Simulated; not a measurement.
All numbers below come from DFT PBE+D3(BJ), scalar-relativistic, plane waves, PAW. Settings: cutoff 420 eV, Γ-centred meshes spaced at most about 0.3 Å⁻¹, and about 0.25 Å⁻¹ or finer for metals (2π included), Gaussian smearing. No spin polarisation.

Each guess is relaxed in cell and atoms at zero pressure, on a coarse mesh first where it starts far from rest and then on a converged one. The steps can't lower the symmetry of the start, but it can rise. Energies are static (0 K, no zero-point motion).

This guess for WO2 isn't its lowest structure:

```cif
data_structure
_symmetry_space_group_name_H-M 'P 1'
_symmetry_Int_Tables_number 1
_cell_length_a 3.1600
_cell_length_b 3.1600
_cell_length_c 4.8357
_cell_angle_alpha 90.000
_cell_angle_beta 90.000
_cell_angle_gamma 120.000
_cell_volume 41.82
loop_
_atom_site_label
_atom_site_type_symbol
_atom_site_fract_x
_atom_site_fract_y
_atom_site_fract_z
_atom_site_occupancy
W1 W 0.00000 0.00000 0.59881 1
O1 O 0.00000 0.00000 0.00000 1
O2 O 0.33333 0.66667 0.46241 1
```

Q: What does it relax into?

A: P3m1 at 13.9 Å³/atom → P3m1 at 13.8 Å³/atom. Conventional cell: a = 3.086 Å, c = 5.009 Å. W is surrounded by 1 O at 1.70 Å and 3 O at 2.04 Å; O on its first site has 1 W at 1.70 Å; O on its second site is surrounded by 3 W at 2.04 Å.

```cif
data_structure
_symmetry_space_group_name_H-M 'P3m1'
_symmetry_Int_Tables_number 156
_cell_length_a 3.0859
_cell_length_b 3.0859
_cell_length_c 5.0093
_cell_angle_alpha 90.000
_cell_angle_beta 90.000
_cell_angle_gamma 120.000
_cell_volume 41.31
loop_
_atom_site_label
_atom_site_type_symbol
_atom_site_symmetry_multiplicity
_atom_site_Wyckoff_symbol
_atom_site_fract_x
_atom_site_fract_y
_atom_site_fract_z
_atom_site_occupancy
W1 W 1 a 0.00000 0.00000 0.63931 1
O1 O 1 a 0.00000 0.00000 0.97931 1
O2 O 1 b 0.33333 0.66667 0.44261 1
```

Q: Compare it with the lowest WO2 structure at this level.

A: It lies 0.56 eV/atom above the lowest of the 3 forms computed, a structure that the Crystallography Open Database (COD) lists, of the rutile type. Space group P4_2/mnm (No. 136), tetragonal, a = 4.976 Å, c = 2.690 Å. W is surrounded by 6 O at 1.97–2.05 Å and 2 W at 2.69 Å; O has 3 W at 1.97–2.05 Å. That form has 11.1 Å³/atom and no gap on its mesh; the guess's end has 0.94 eV. Counting O atoms around W (those within 1.25 times the shortest such distance or 1.15 times the sum of covalent radii; a plus sign parts nearer from farther groups), the guess's end has W 1+3 and the lowest form has W 6.

These runs have no spin–orbit coupling, which can matter for W. Kohn–Sham gaps at this level usually fall short of measured ones. A magnetic state wasn't ruled out in cells without spin, among them P4_2/mnm. Some structure types and database cells were kept out of the candidates from the start, so a known form may be missing.
